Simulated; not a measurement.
# PrSi2Rh2 (I4/mmm): a series of runs

Aim: see how the results for PrSi2Rh2 move with the level of theory and the settings. Levels: PBE, BLYP, r2SCAN. Tasks: band structure.

All numbers are computed with an electronic-structure code; they aren't measurements. Logs are shortened: lines on timing, memory, paths and dates and some standing lists are left out, and cuts for length are marked.

### 1 Starting point

It takes space group I4/mmm (No. 139, tetragonal). Conventional cell: a = 4.106 Å, b = 4.106 Å, c = 10.182 Å, α = 90.00°, β = 90.00°, γ = 90.00°. Around Pr (site symmetry 4/mmm) lie 8 Si at 3.18 Å and 8 Rh at 3.27 Å. Rh (site symmetry -4m2) is surrounded by 4 Si at 2.41 Å. Si (site symmetry 4mm) has 4 Rh at 2.41 Å and 1 Si at 2.58 Å as nearest neighbours.

The cell is a database's computed one.

### 2 Band structure, PBE, collinear spin, ferromagnetic start

The input, input.yaml:

```yaml
crystal:
  lattice:
    - [-2.0532418317, 2.0532418317, 5.0911642114]
    - [2.0532418317, -2.0532418317, 5.0911642114]
    - [2.0532418317, 2.0532418317, -5.0911642114]
  atoms:
    - { symbol: Pr, position: [0.0, 0.0, 0.0], spin: 2.0 }
    - { symbol: Rh, position: [0.25, 0.75, 0.5], spin: 0.6 }
    - { symbol: Rh, position: [0.75, 0.25, 0.5], spin: 0.6 }
    - { symbol: Si, position: [0.37338464, 0.37338464, 0.0] }
    - { symbol: Si, position: [0.62661536, 0.62661536, 0.0] }
hamiltonian:
  xc: pbe
  pseudopotentials: { kind: paw }
magnetization:
  spin_polarized: true
kpoints:
  mp_grid: { grid: [9, 9, 9] }
  band_path:
    path:
      - [[0.0, 0.0, 0.0], [0.0, 0.0, 0.5], [-0.0813234888, 0.0813234888, 0.5], [-0.2906617444, 0.2906617444, 0.2906617444], [0.0, 0.0, 0.0], [0.5, 0.5, -0.5], [0.2906617444, 0.7093382556, -0.2906617444], [0.0, 0.5, 0.0], [0.25, 0.25, 0.25], [0.5, 0.5, -0.0813234888], [0.5, 0.5, -0.5]]
      - [[0.0, 0.0, 0.5], [0.25, 0.25, 0.25]]
    npoints: 14
scf:
  occupations: { method: fermi_dirac, width: 0.05 }
  n_extra_bands: 12
output:
  forces: true
  stress: true
  eigenvalues: true
  fatbands: false
```

Potentials or basis: built-in PAW.

Started as:

```console
$ dft run input.yaml --threads 2 --pin off --max-ram 5632MiB --backend cpu --events-out ev --progress --plain --runs-dir out
```

Standard output:

```text
Warning: where an SCF of this run starts from atoms to list the orders of its open shells, Pr (site 0, from 0) starts with 2.02 μB on its 4f shell, in the place of the 2.00 μB that the deck gives it: an open f shell starts with all that it can hold by Hund's first rule. To start from spheres of the given moment, type scf.initial_density.shell_occupations: []
Warning: RAYON_NUM_THREADS=2 ignored (pool sized by the plan → 2); use --threads N
basis.fft_grid_basis auto: the FFT boxes are laid along the combinations [[1, 0, 1], [0, 1, 1], [0, 0, 1]] of the cell's own vectors, 4.106, 4.106 and 5.861 Å long. The dense box has 30×30×40 points. Along the cell's own vectors, as sized, it would have 40×40×40, 1.78 times as many. Of the 16 symmetry operations that the crystal satisfies within crystal.symmetry.tolerance (time reversal apart; of a slab, those that keep its plane) the dense box along the cell's own vectors carries 16, and the one as laid loses 12 of those. basis.fft_grid_basis: typed keeps the cell's own vectors: state it where this run's energies or levels are differenced outside the engine with another run's, or held beside a run that keeps those vectors.
scf.n_extra_bands = 12 over 28 filled bands (N_el = 55.0): the run solves 40 bands
Engine: dft, x86_64-unknown-linux-gnu
Pseudopotentials: kind: paw
Pseudopotential: Pr, paw, valence charge 13, recommended cutoff 420 eV (normal), Pr.paw
Pseudopotential: Rh, paw, valence charge 17, recommended cutoff 420 eV (normal), Rh.paw
Pseudopotential: Si, paw, valence charge 4, recommended cutoff 420 eV (normal), Si.paw
Functional definition: PBE
  parameter kappa = 0.804
  parameter beta = 0.06672455060314922
  exchange = pbe_x(kappa = kappa, mu = beta*pi^2/3)
  correlation = pbe_c(beta = beta)
Crystal: 5 atoms, lattice volume = 85.853 Å³
Basis set: ecut = 420 eV, 1677 PW (Γ), FFT grids on a1+a3, a2+a3, a3, exchange–correlation on 60×60×80 points (8 copies of the dense FFT grid, shifted against one another)
Bands: 40, of which v1, the nominal top of the filled ones, is band 28 counted from 1 (27 counted from 0)
Symmetry: 16 space group operations
Space group: I4/mmm (ITA 139), of the structure as read, at distance tolerance 4.4e-5 Å
Magnetic group: BNS 139.531 (UNI 1191), of the structure as read, at distance tolerance 4.4e-5 Å
k-points: 75 of 729
Non-local potential: Pr, projectors of the file, l = 0: 3, l = 1: 2, l = 2: 2, l = 3: 3
Non-local potential: Rh, projectors of the file, l = 0: 3, l = 1: 2, l = 2: 2, l = 3: 1
Non-local potential: Si, projectors of the file, l = 0: 2, l = 1: 2, l = 2: 2
PAW form: soft (Blöchl's): semilocal exchange-correlation on the pseudo side does not see the compensation charge
PAW one-centre angular grid: Pr, 590 points (default); XC on 64 Gauss nodes
PAW one-centre angular grid: Rh, 590 points (default); XC on 64 Gauss nodes
PAW one-centre angular grid: Si, 110 points (default); XC on 64 Gauss nodes
Initial density: superposition of atomic densities (chi_scale 0.1, normalization cell, long waves kept (reshape's long-wave potential 0.00 eV rms))
Starting moments: Σ|m| = 3.2 μB on 3 of 5 sites
Initial wavefunctions: pseudopotential atomic-orbital guess
Functional: x = pbe(κ = 0.804, μ = 0.2195149727645171), c = pbe(β = 0.06672455060314922)
SCF iter   1: F=—  HF=-21026.545963 eV  |F-HF|=—  |Δ(HF+E_count)|=         —  Δρ=7.56e-2 (↑7.56e-2 ↓4.76e-2)  dr2=1.73e1  dr2_m=6.12e-1  M=2.260 μB ∫|m|=2.351 μB  β_m=0.30  ethr=3.10e-3  ⟨swp⟩=6.1  Hψ=23188  notcnv=0  defer=6
Mixer restart at iter 1: flushing history
preconditioner: auto → Kerker (q_TF=auto, 2.533 Å⁻¹)  [metal: Δε(μ)=0.019 eV  Ē_g=7.625 eV  σ=0.050 eV  W_gap=0.10  n_scr=32 (ndim 8)  ℏωp=24.4 eV  f_vac=0.000  D(μ)=3.82/eV (n_scr^D=32)]
spin=Collinear: Kerker preconditioning applied to the charge; magnetization (m = ρ↑ − ρ↓) channel mixes plain (no charge-response kernel on spin).
SCF iter   2: F=—  HF=-21022.388840 eV  |F-HF|=—  |Δ(HF+E_count)|=    4.16e0  Δρ=4.56e-2 (↑4.56e-2 ↓2.58e-2)  dr2=6.55e0  dr2_m=3.17e-1  M=2.259 μB ∫|m|=2.334 μB  β_m=0.48  ethr=3.10e-3  ⟨swp⟩=3.0  Hψ=13853  notcnv=0  defer=279
SCF iter   3: F=—  HF=-21017.848556 eV  |F-HF|=—  |Δ(HF+E_count)|=    4.54e0  Δρ=1.37e-2 (↑1.37e-2 ↓1.07e-2)  dr2=1.07e0  dr2_m=2.55e-2  M=2.266 μB ∫|m|=2.333 μB  β_m=0.74  ethr=3.10e-3  ⟨swp⟩=3.3  Hψ=13632  notcnv=0  defer=353
SCF iter   4: F=—  HF=-21017.088177 eV  |F-HF|=—  |Δ(HF+E_count)|=   7.60e-1  Δρ=4.64e-3 (↑3.21e-3 ↓4.64e-3)  dr2=1.60e-1  dr2_m=3.34e-3  M=2.272 μB ∫|m|=2.353 μB  β_m=0.87  ethr=1.94e-3  ⟨swp⟩=3.5  Hψ=11658  notcnv=0  defer=336
SCF iter   5: F=—  HF=-21017.130689 eV  |F-HF|=—  |Δ(HF+E_count)|=   4.25e-2  Δρ=3.68e-3 (↑3.68e-3 ↓2.85e-3)  dr2=6.31e-2  dr2_m=1.84e-3  M=2.221 μB ∫|m|=2.311 μB  β_m=0.94  ethr=2.90e-4  ⟨swp⟩=3.6  Hψ=10970  notcnv=0  defer=326
SCF iter   6: F=—  HF=-21016.933785 eV  |F-HF|=—  |Δ(HF+E_count)|=   1.97e-1  Δρ=1.74e-3 (↑1.74e-3 ↓1.28e-3)  dr2=1.03e-2  dr2_m=1.11e-4  M=2.192 μB ∫|m|=2.281 μB  β_m=0.97  ethr=1.15e-4  ⟨swp⟩=2.9  Hψ=11296  notcnv=0  defer=324
SCF iter   7: F=—  HF=-21016.977475 eV  |F-HF|=—  |Δ(HF+E_count)|=   4.37e-2  Δρ=1.68e-3 (↑1.68e-3 ↓8.07e-4)  dr2=8.33e-3  dr2_m=2.96e-4  M=2.186 μB ∫|m|=2.270 μB  β_m=0.98  ethr=1.88e-5  ⟨swp⟩=2.0  Hψ=9913  notcnv=0  defer=324
SCF iter   8: F=—  HF=-21017.007469 eV  |F-HF|=—  |Δ(HF+E_count)|=         —  Δρ=1.40e-2 (↑1.40e-2 ↓1.97e-3)  dr2=3.15e-2  dr2_m=3.98e-2  M=2.144 μB ∫|m|=2.264 μB  β_m=0.98  ethr=1.51e-5  ⟨swp⟩=2.5  Hψ=10981  notcnv=0  defer=319
Mixer restart at iter 8: flushing history
iteration 8: the lowest order of the open f orbitals that was found in this iteration's bands is taken; the next order that was found lies 118 meV over it there
SCF iter   9: F=—  HF=-21017.242349 eV  |F-HF|=—  |Δ(HF+E_count)|=         —  Δρ=2.19e-3 (↑2.19e-3 ↓1.88e-3)  dr2=2.71e-2  dr2_m=4.41e-4  M=2.135 μB ∫|m|=2.249 μB  β_m=0.98  ethr=1.51e-5  ⟨swp⟩=2.5  Hψ=11357  notcnv=0  defer=315
Mixer restart at iter 9: flushing history
SCF iter  10: F=—  HF=-21017.267486 eV  |F-HF|=—  |Δ(HF+E_count)|=         —  Δρ=2.02e-3 (↑2.02e-3 ↓1.56e-3)  dr2=2.22e-2  dr2_m=4.78e-4  M=2.159 μB ∫|m|=2.259 μB  β_m=0.98  ethr=1.51e-5  ⟨swp⟩=2.4  Hψ=11161  notcnv=0  defer=319
Mixer restart at iter 10: flushing history
SCF iter  11: F=—  HF=-21017.265799 eV  |F-HF|=—  |Δ(HF+E_count)|=   1.69e-3  Δρ=9.04e-4 (↑9.04e-4 ↓9.03e-4)  dr2=3.01e-3  dr2_m=7.99e-6  M=2.160 μB ∫|m|=2.261 μB  β_m=0.97  ethr=1.51e-5  ⟨swp⟩=2.0  Hψ=10921  notcnv=0  defer=321
SCF iter  12: F=—  HF=-21017.265901 eV  |F-HF|=—  |Δ(HF+E_count)|=   1.02e-4  Δρ=6.57e-4 (↑6.57e-4 ↓2.44e-4)  dr2=6.39e-4  dr2_m=8.32e-5  M=2.166 μB ∫|m|=2.269 μB  β_m=0.91  ethr=5.48e-6  ⟨swp⟩=2.0  Hψ=11126  notcnv=0  defer=320
SCF iter  13: F=—  HF=-21017.266171 eV  |F-HF|=—  |Δ(HF+E_count)|=   2.70e-4  Δρ=2.52e-4 (↑2.52e-4 ↓1.17e-4)  dr2=1.36e-4  dr2_m=5.68e-6  M=2.167 μB ∫|m|=2.271 μB  β_m=0.95  ethr=1.16e-6  ⟨swp⟩=2.0  Hψ=10242  notcnv=0  defer=321
SCF iter  14: F=—  HF=-21017.266264 eV  |F-HF|=—  |Δ(HF+E_count)|=   9.31e-5  Δρ=1.77e-4 (↑1.77e-4 ↓5.69e-5)  dr2=4.93e-5  dr2_m=5.17e-6  M=2.169 μB ∫|m|=2.274 μB  β_m=0.98  ethr=2.48e-7  ⟨swp⟩=2.0  Hψ=8989  notcnv=0  defer=321
SCF iter  15: F=—  HF=-21017.270665 eV  |F-HF|=—  |Δ(HF+E_count)|=   4.40e-3  Δρ=5.92e-5 (↑5.92e-5 ↓2.06e-5)  dr2=3.86e-6  dr2_m=6.96e-7  M=2.170 μB ∫|m|=2.275 μB  β_m=0.89  ethr=8.96e-8  ⟨swp⟩=2.0  Hψ=9905  notcnv=0  defer=321
SCF iter  16: F=—  HF=-21017.270669 eV  |F-HF|=—  |Δ(HF+E_count)|=   3.83e-6  Δρ=2.16e-5 (↑2.16e-5 ↓1.20e-5)  dr2=6.93e-7  dr2_m=8.74e-8  M=2.170 μB ∫|m|=2.275 μB  β_m=0.94  ethr=7.01e-9  ⟨swp⟩=2.0  Hψ=9160  notcnv=0  defer=321
SCF iter  17: F=—  HF=-21017.270670 eV  |F-HF|=—  |Δ(HF+E_count)|=   7.46e-7  Δρ=1.03e-5 (↑1.03e-5 ↓4.94e-6)  dr2=2.59e-7  dr2_m=1.45e-8  M=2.170 μB ∫|m|=2.275 μB  β_m=0.97  ethr=1.26e-9  ⟨swp⟩=2.0  Hψ=9143  notcnv=0  defer=321
SCF iter  18: F=—  HF=-21017.270670 eV  |F-HF|=—  |Δ(HF+E_count)|=   4.89e-8  Δρ=1.46e-6 (↑1.46e-6 ↓1.07e-6)  dr2=5.14e-9  dr2_m=1.68e-10  M=2.170 μB ∫|m|=2.274 μB  β_m=0.99  ethr=4.71e-10  ⟨swp⟩=2.0  Hψ=9127  notcnv=0  defer=321
SCF iter  19: F=-21017.270670 eV  HF=-21017.270670 eV  |F-HF|=1.03e-9  |Δ(HF+E_count)|=  7.39e-10  Δρ=7.65e-7 (↑7.65e-7 ↓3.87e-7)  dr2=1.33e-9  dr2_m=8.65e-11  M=2.170 μB ∫|m|=2.274 μB  ethr=9.34e-12  ⟨swp⟩=7.2  Hψ=21651  notcnv=0
SCF 1 converged in 19 iterations: F = -21017.270670 eV  dr2 = 1.33e-9
NSCF: frozen V_eff on 156 k-points
SCF converged after 19 iterations
Magnetization: 2.1695 μB (28.5848 up, 26.4152 down)
Absolute magnetization: 2.2726 μB (∫|ρ↑−ρ↓|, with the PAW one-centre terms)
Spin contamination: 0.1041 ħ² per cell (⟨S²⟩ above its minimum at these occupations)
Per-site moments (μB) at R_I (Å): [(2.0556612727622574, 1.3105392920538315), (-0.015607224810978936, 0.992934675819232), (-0.015607224810978997, 0.992934675819232), (-0.0002248458763183557, 0.992934675819232), (-0.0002248458763182338, 0.9929346758192322)]
Free energy (F): -21017.270670 eV
Harris-Foulkes:  -21017.270670 eV  (|F-HF|=1.03e-9)
Internal energy: -21017.225775 eV  (E = F + TS)
E sigma→0 (E₀):  -21017.248223 eV
Entropy (-TS):   -0.044895 eV (-8.979 meV/atom)
Fermi energy:    15.461434 eV
--- Per-component energies (eV) ---
  E_band       = -313.072033
  E_kinetic    = 1579.964344
  E_local      = -5463.226560  (includes V_loc(G=0)·N_el)
  E_nonlocal   = 819.341006
  E_hartree    = 2100.830737
  E_xc         = -782.813798
  E_vxc        = -902.708614  (∫ρ·V_xc dr)
  E_paw        = -13842.373258  (= ΣΔE_a)
  E_vpaw       = -548.102688  (= ΣTr[D̂ρ^β])
  E_aug_tail   = 0.001764  (compensation charges beyond the density's cutoff)
  E_ewald      = -5428.950012
  E_smearing   = -0.044895  (= −TS)
  E_closure    = 0.000000  (closes the sum)
  Σ components = -21017.270670   (vs F -21017.270670, Δ=0.00e0)
--- Forces (eV/Å), atoms counted from 1 ---
  atom   1  Pr     0.00000000     0.00000000     0.00000000
  atom   2  Rh     0.00000000    -0.00000000     0.00000000
  atom   3  Rh     0.00000000     0.00000000     0.00000000
  atom   4  Si     0.00000000    -0.00000000     0.37574881
  atom   5  Si    -0.00000000    -0.00000000    -0.37574881
  max |Σ_I F_I| component: 5.55e-17 eV/Å
--- Stress (GPa, compression-positive) ---
        0.118976       0.000000       0.000000
        0.000000       0.118976       0.000000
       -0.000000       0.000000      -0.277294
  P = ⅓ Tr σ = -0.0131 GPa (-0.131 kbar)
--- Band table (eV; the first three rows and the last of 150) ---
  k-point 0 ↑: bands = ["-63.3523", "-63.3238", "-31.3839", "-31.3839", "-31.2177", "-31.2177", "-31.1845", "-31.1463", "-20.2994", "-2.3736", "-2.2727", "-2.2727", "5.0101", "7.6331", "9.3540", "10.8045", "10.9128", "10.9128", "12.6957", "12.8598", "12.8598", "13.1710", "13.7314", "14.0533", "14.4621", "14.4621", "14.8714", "15.1040", "15.1040", "15.2799", "15.5643", "15.9701", "15.9701", "16.0974", "16.1739", "18.3080", "18.3080", "18.4246", "19.7352", "20.4553"]
  k-point 1 ↑: bands = ["-63.3506", "-63.3255", "-31.3865", "-31.3627", "-31.2400", "-31.2158", "-31.1821", "-31.1485", "-20.2958", "-2.3661", "-2.3194", "-2.3016", "5.2563", "7.6979", "9.5804", "10.5729", "11.0654", "11.0770", "12.0909", "12.5090", "13.1369", "13.3985", "13.6400", "13.8214", "13.8489", "14.5540", "14.8437", "15.1678", "15.1978", "15.5473", "15.6562", "15.9185", "15.9694", "16.1085", "16.2088", "16.7705", "18.6759", "19.2433", "20.1072", "20.4204"]
  k-point 2 ↑: bands = ["-63.3464", "-63.3297", "-31.3930", "-31.3090", "-31.2961", "-31.2110", "-31.1763", "-31.1539", "-20.2867", "-2.4170", "-2.3738", "-2.3481", "5.8304", "7.8539", "9.7817", "10.5429", "11.4672", "11.4794", "11.5000", "11.6992", "12.9190", "13.2653", "13.3657", "13.4409", "13.5707", "14.6610", "14.8702", "15.2824", "15.4115", "15.5245", "15.6373", "15.9227", "15.9546", "16.1050", "16.1134", "16.2712", "19.5623", "19.5935", "19.7292", "20.3736"]
  k-point 74 ↓: bands = ["-63.3636", "-63.3369", "-31.3879", "-31.3875", "-31.2318", "-31.2314", "-31.2049", "-31.1687", "-19.3636", "-1.7358", "-1.5866", "-1.5344", "6.1805", "6.5427", "9.8128", "10.7281", "10.7331", "10.9386", "11.7166", "12.1882", "12.4478", "12.7271", "13.9420", "14.5814", "14.5952", "15.6722", "15.9948", "16.7435", "16.8168", "16.8387", "16.8838", "17.1581", "17.2474", "17.3079", "17.4445", "18.5714", "18.8030", "19.3679", "19.4432", "19.4907"]
```

It took 50 s on 2 threads of Intel Xeon 6975P-C (Granite Rapids), shared host; peak memory 0.75 GiB.

Results:

- Free energy: -21017.2707 eV
- Pressure: 0.0 GPa
- Band gap on the k mesh: none (metal or under the smearing width)
- Net moment: 2.17 μB per cell
- Absolute moment: 2.27 μB per cell
- Site moments: Pr +2.06; Rh -0.02; Si -0.00 μB

Stress tensor (GPa, compression positive):
```
 0.12  0.00  0.00
 0.00  0.12  0.00
 0.00  0.00 -0.28
```

Levels at the corners of the path, in eV from the Fermi level:
Spin up:
| point | band 26 | band 27 | band 28 | band 29 | band 30 | band 31 | band 32 | band 33 |
| --- | --- | --- | --- | --- | --- | --- | --- | --- |
| Γ | -1.00 | -0.59 | -0.36 | -0.36 | -0.18 | 0.10 | 0.51 | 0.51 |
| X | -1.49 | -0.95 | -0.19 | -0.14 | 0.06 | 0.39 | 0.40 | 0.53 |
| Y | -0.97 | -0.97 | -0.19 | -0.11 | 0.11 | 0.40 | 0.40 | 0.51 |
| S | -0.61 | -0.33 | -0.14 | 0.02 | 0.37 | 0.52 | 0.58 | 0.69 |
| Γ | -1.00 | -0.59 | -0.36 | -0.36 | -0.18 | 0.10 | 0.51 | 0.51 |
| Z | -0.19 | -0.18 | -0.17 | -0.17 | 0.10 | 0.60 | 0.77 | 0.91 |
| S1 | -0.61 | -0.33 | -0.14 | 0.02 | 0.37 | 0.52 | 0.58 | 0.69 |
| N | -1.46 | -0.26 | -0.12 | -0.11 | 0.11 | 0.37 | 0.53 | 0.59 |
| P | -1.21 | -1.21 | -0.17 | -0.17 | 0.06 | 0.40 | 0.40 | 0.55 |
| Y1 | -0.97 | -0.97 | -0.19 | -0.11 | 0.11 | 0.40 | 0.40 | 0.51 |
| Z | -0.19 | -0.18 | -0.17 | -0.17 | 0.10 | 0.60 | 0.77 | 0.91 |
| X | -1.49 | -0.95 | -0.19 | -0.14 | 0.06 | 0.39 | 0.40 | 0.53 |
| P | -1.21 | -1.21 | -0.17 | -0.17 | 0.06 | 0.40 | 0.40 | 0.55 |
Spin down:
```csv
point,band 23,band 24,band 25,band 26,band 27,band 28,band 29,band 30,band 31,band 32
Γ,-1.71,-1.42,-0.90,-0.90,-0.39,-0.18,1.12,1.12,1.37,1.44
X,-2.43,-1.91,-1.89,-1.35,-0.82,0.51,0.59,1.21,1.28,1.31
Y,-2.64,-2.28,-1.92,-0.83,-0.81,0.51,0.68,1.27,1.29,1.30
S,-2.59,-2.57,-2.56,0.12,0.19,0.37,1.25,1.31,1.42,1.47
Γ,-1.71,-1.42,-0.90,-0.90,-0.39,-0.18,1.12,1.12,1.37,1.44
Z,-1.40,-0.32,-0.32,-0.18,0.23,1.36,1.36,1.40,1.43,1.69
S1,-2.59,-2.57,-2.56,0.12,0.19,0.37,1.25,1.31,1.42,1.47
N,-2.76,-2.74,-2.20,-1.36,0.08,1.09,1.27,1.29,1.45,1.55
P,-2.21,-1.90,-1.89,-1.07,-1.07,0.55,0.55,1.23,1.29,1.29
Y1,-2.64,-2.28,-1.92,-0.83,-0.81,0.51,0.68,1.27,1.29,1.30
Z,-1.40,-0.32,-0.32,-0.18,0.23,1.36,1.36,1.40,1.43,1.69
X,-2.43,-1.91,-1.89,-1.35,-0.82,0.51,0.59,1.21,1.28,1.31
P,-2.21,-1.90,-1.89,-1.07,-1.07,0.55,0.55,1.23,1.29,1.29
```

Caveat: the magnetic or orbital state may not be the lowest; spin-orbit coupling is left out, which moves the levels of the heavy elements; without U or exact exchange the f levels are misplaced, which can close gaps and shift moments and volumes.

(Part 1 of 2 ends here.)
